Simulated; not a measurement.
## Forms of FeNi3: one energy to predict

Level of theory: DFT PBE, scalar-relativistic, plane waves, PAW. Settings: cutoff 420 eV, Γ-centred meshes spaced at most about 0.3 Å⁻¹, and about 0.25 Å⁻¹ or finer for metals (2π included), Gaussian smearing. Spin is collinear.

Temperature and zero-point effects are left out. Rows are sorted by volume; energies count from the lowest form computed. Coordination counts all near atoms (those within 1.25 times the shortest distance at each site; a plus sign parts nearer from farther groups).

```tsv
row	form	source	atoms	coordination	V (Å³/atom)	gap on mesh (eV)	moments	ΔE (meV/atom)
1	Pmmn	Materials Project	8	Fe 12, Ni 12	11.1	0	parallel, 2.8 μB	19
2	TiAl3 (D0_22) type, I4/mmm	Materials Project	4	Fe 12, Ni 12	11.1	0	parallel, 2.8 μB	?
3	Cu3Au (L1_2) type, Pm-3m	COD	4	Fe 12, Ni 12	11.1	0	parallel, 2.9 μB	0
4	BiF3 (D0_3) type, Fm-3m	invented, matches a Materials Project cell	4	Fe 8+6, Ni 8+6	11.2	0	parallel, 2.8 μB	114
5	A15 type, Pm-3n	invented	8	Fe 12, Ni 2+12	11.4	0	parallel, 2.8 μB	146
6	P6/mmm	invented	4	Fe 8, Ni 8	12.1	0	parallel, 2.7 μB	495
```

The cell of row 2:

Space group I4/mmm (No. 139). a = 3.541 Å, b = 3.541 Å, c = 7.089 Å, α = 90.00°, β = 90.00°, γ = 90.00°
```tsv
atom	site	symmetry	x	y	z
Fe	2a	4/mmm	0.0000	0.0000	0.0000
Ni	2b	4/mmm	0.5000	0.5000	0.0000
Ni	4d	-4m2	0.0000	0.5000	0.2500
```

**Question.** Estimate the missing energy, and say where the row ranks.

**Answer.** 17 meV/atom, which puts it above row 3 and level, within the accuracy, with row 1. Counting all near atoms, row 2 and the lowest form (row 3) both have Fe 12, Ni 12. Shaken at random and relaxed again, this cell came back. Checks: no imaginary mode at Γ (other wave vectors untested).

The lowest form is a structure that the Crystallography Open Database (COD) lists.

The k mesh leaves some 4 meV/atom of noise in the energy of each metallic cell. The magnetic state reached may not be the lowest. Cells without such a test can be saddle points. Some candidate types were left out of the draw beforehand, so a known form may be missing.
